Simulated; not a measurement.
Crystal: NbRh.

```
Rh Nb
1.0
     2.84200    0.00000    0.00000
     0.00000    2.84200    0.00000
     0.00000    0.00000    3.80900
Rh Nb
1 1
Cartesian
  1.4210 1.4210 1.9045
  0.0000 0.0000 0.0000
```

Program: an electronic-structure code. Alike in all runs: potentials or basis built-in PAW; cell as given. Hardware: 2 threads of Arm Neoverse V1 (shared host).

Problem. Order these runs on this cell by their wall time, lowest first.
A. task single point; level PBEsol; spin off; k mesh 9 × 9 × 7; cutoff (eV) 420; smearing gaussian 0.02 eV
B. task band structure; level r2SCAN; spin SOC, no magnetisation; k mesh 7 × 7 × 5; cutoff (eV) 500; smearing fermi-dirac 0.05 eV; points for each segment of the path 14
C. task band structure; level r2SCAN; spin off; k mesh 9 × 9 × 7; cutoff (eV) 500; smearing fermi-dirac 0.05 eV; points for each segment of the path 14

Solution. A (1.6 s), C (5.9 s), B (32 s).

Not every run made on this cell is shown here.
